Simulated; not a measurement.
Al$_{2}$Ru: a vibration from a frozen displacement

All numbers below come from DFT PBEsol, scalar-relativistic, plane waves, PAW. The runs took a 420 eV cutoff, a Γ-centred 10×10×10 mesh and Gaussian smearing (0.03 eV). No spin polarisation. Energies are free energies at this smearing, counted from the undisturbed cell; pressure is positive in compression.

The starting cell (relaxed at this level; it needn't be the usual structure):

```yaml
crystal:
  lattice:
    - [0.00000, 3.98765, 4.38508]
    - [2.35057, 0.00000, 4.38508]
    - [2.35057, 3.98765, 0.00000]
  atoms:
    - { symbol: Al, position: [0.07895, 0.42105, 0.07895] }
    - { symbol: Al, position: [0.42105, 0.07895, 0.42105] }
    - { symbol: Al, position: [0.17105, 0.82895, 0.17105] }
    - { symbol: Al, position: [0.82895, 0.17105, 0.82895] }
    - { symbol: Ru, position: [0.75000, 0.75000, 0.75000] }
    - { symbol: Ru, position: [0.50000, 0.50000, 0.50000] }
```

Every Al atom is moved by x along the Cartesian unit vector (0.458, -0.245, -0.854); the cell and all other atoms stay fixed. The cell's volume is 82.20 Å³; the moved atoms weigh 107.926 u together and the others 202.140 u.

```csv
x (Å),ΔE (meV/cell),total force on the moved atoms along the move (eV/Å),pressure (GPa)
-0.1000,100.55,2.0238,0.6390
-0.0500,25.02,1.0022,0.1624
0.0000,0.00,0.0000,0.0037
0.0750,56.40,-1.5094,0.3608
```

Task: What frequency belongs to this motion?

Result: The force constant is k = −dF/dx = 20.076 eV/Å², from the parabola through x = -0.0500, 0 and 0.0750. In every cell the moved atoms swing against the rest, so the mass is μ = m₁m₂/(m₁ + m₂) = 70.360 u, and ν̃ = 521.5 cm⁻¹ × √(|k|/μ) = 279 cm⁻¹. The pattern needn't be a normal mode: ν̃² is then a weighted mean of the squared nonzero frequencies at the zone centre of this cell, taken without macroscopic field, so it lies between the lowest and the highest of them.

Task: How far does the harmonic law reach?

Result: At x = -0.100 Å, kx²/2 = 100.38 meV against the computed 100.55 meV (+0.2 %): the well is still close to harmonic there.

Run times: 4 of the runs behind this (PBEsol single point; inputs of 6 atoms) needed 17 s to 2.2 min of wall time each, on one thread of Arm Neoverse V2. Launch command: `dft run input.yaml --threads 1 --pin off --max-ram 2560MiB --backend cpu --events-out ev --progress --plain --runs-dir out`. The hosts were shared, so the times are rough. The program was a development build.
